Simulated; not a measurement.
Input and command of a calculation (plane waves; scalar-relativistic PAW potentials unless the input names others):

```yaml
crystal:
  lattice:
    - [2.4665773906, 0.0, 0.0]
    - [0.0, 4.272083287, 0.0]
    - [0.0, 0.0, 8.6128150831]
  atoms:
    - { symbol: C, position: [0.5, 0.6666084093, 0.5] }
    - { symbol: C, position: [0.0, 0.8333915907, 0.5] }
    - { symbol: C, position: [0.5, 0.1666084093, 0.0] }
    - { symbol: C, position: [0.0, 0.3333915907, 0.0] }
    - { symbol: C, position: [0.0, 0.6666084093, 0.0] }
    - { symbol: C, position: [0.5, 0.8333915907, 0.0] }
    - { symbol: C, position: [0.0, 0.1666084093, 0.5] }
    - { symbol: C, position: [0.5, 0.3333915907, 0.5] }
basis:
  ecutwfc: 420
kpoints:
  mp_grid: { grid: [14, 8, 4] }
hamiltonian:
  xc: pbe
scf:
  occupations: { method: gaussian, width: 0.1 }
  max_iter: 60
output:
  forces: true
  eigenvalues: true
  stress: true
total_charge: 6
```

```bash
dft run input.yaml --threads 1 --pin off --max-ram 2560MiB --backend cpu --events-out ev --progress --plain --runs-dir out
```

Abridged log:
```
Basis set: ecut = 420 eV, 1739 PW (Γ), exchange–correlation on 36×60×120 points (8 copies of the dense FFT grid, shifted against one another)
Bands: 21, of which v1, the nominal top of the filled ones, is band 13 counted from 1 (12 counted from 0)
Symmetry: 32 space group operations
k-points: 120 of 448
SCF iter   1: F=—  HF=-2016.152662 eV  |F-HF|=—  |Δ(HF+E_count)|=         —  Δρ=1.30e-1  dr2=1.38e1  ethr=1.77e-3  ⟨swp⟩=7.1  Hψ=16053  notcnv=0  defer=88
SCF iter   2: F=—  HF=-2009.072693 eV  |F-HF|=—  |Δ(HF+E_count)|=    7.08e0  Δρ=3.83e-2  dr2=4.54e-1  ethr=1.77e-3  ⟨swp⟩=4.6  Hψ=8601  notcnv=0  defer=342
SCF iter   3: F=—  HF=-2009.545922 eV  |F-HF|=—  |Δ(HF+E_count)|=   4.73e-1  Δρ=3.99e-3  dr2=1.08e-2  ethr=1.75e-3  ⟨swp⟩=2.4  Hψ=3716  notcnv=0  defer=332
SCF iter   4: F=—  HF=-2009.548266 eV  |F-HF|=—  |Δ(HF+E_count)|=   2.34e-3  Δρ=4.57e-4  dr2=7.69e-5  ethr=4.17e-5  ⟨swp⟩=2.1  Hψ=3557  notcnv=0  defer=332
SCF iter   5: F=—  HF=-2009.548440 eV  |F-HF|=—  |Δ(HF+E_count)|=   1.74e-4  Δρ=3.90e-5  dr2=7.27e-7  ethr=2.96e-7  ⟨swp⟩=2.5  Hψ=4042  notcnv=0  defer=332
SCF iter   6: F=-2009.548440 eV  HF=-2009.548440 eV  |F-HF|=5.45e-9  |Δ(HF+E_count)|=   6.05e-8  Δρ=6.86e-6  dr2=2.94e-8  ethr=3.85e-10  ⟨swp⟩=13.7  Hψ=18011  notcnv=0
SCF 1 converged in 6 iterations: F = -2009.548440 eV  dr2 = 2.94e-8
SCF converged after 6 iterations
Free energy (F): -2009.548440 eV
Harris-Foulkes:  -2009.548440 eV  (|F-HF|=5.45e-9)
Internal energy: -2009.536050 eV  (E = F + TS)
E sigma→0 (E₀):  -2009.542245 eV
Entropy (-TS):   -0.012391 eV (-1.549 meV/atom)
Fermi energy:    -2.941706 eV
--- Forces (eV/Å), atoms counted from 1 ---
  atom   1  C      0.00000000    -0.00102368     0.00000000
  atom   2  C      0.00000000     0.00102368     0.00000000
  atom   3  C      0.00000000    -0.00102368     0.00000000
  atom   4  C      0.00000000     0.00102368     0.00000000
  atom   5  C      0.00000000    -0.00102368     0.00000000
  atom   6  C      0.00000000     0.00102368     0.00000000
  atom   7  C      0.00000000    -0.00102368     0.00000000
  atom   8  C      0.00000000     0.00102368     0.00000000
--- Stress (GPa, compression-positive) ---
       67.719342       0.000000       0.000000
        0.000000      67.769568       0.000000
        0.000000       0.000000     -33.003792
  P = ⅓ Tr σ = 34.1617 GPa (341.617 kbar)
```

Problem. What should be changed?

Solution. The fault is a net charge on a solid that should be neutral, 6 electrons a cell too few, offset by a uniform background, so that energy and pressure hang on that convention (total_charge: not typed → 6, the first being the value of the sound run). Setting it back cures it. The run converged all the same, with a total energy on another zero, pressure 34.16 GPa (with the neutralising background of the charged cell), largest force 0.001 eV/Å, no gap on the mesh, so convergence alone doesn't show that an input is right. A reference run on usual settings, whose relaxation ended at this geometry, converged, and the end of its own relaxation has pressure 0.00 GPa, largest force 0.000 eV/Å, gap on the mesh 0.51 eV.

It took 24 s on 1 thread of Intel(R) Xeon(R) Processor @ 2.50GHz (Skylake/Cascade Lake), with other jobs on the host, peak memory 0.46 GiB.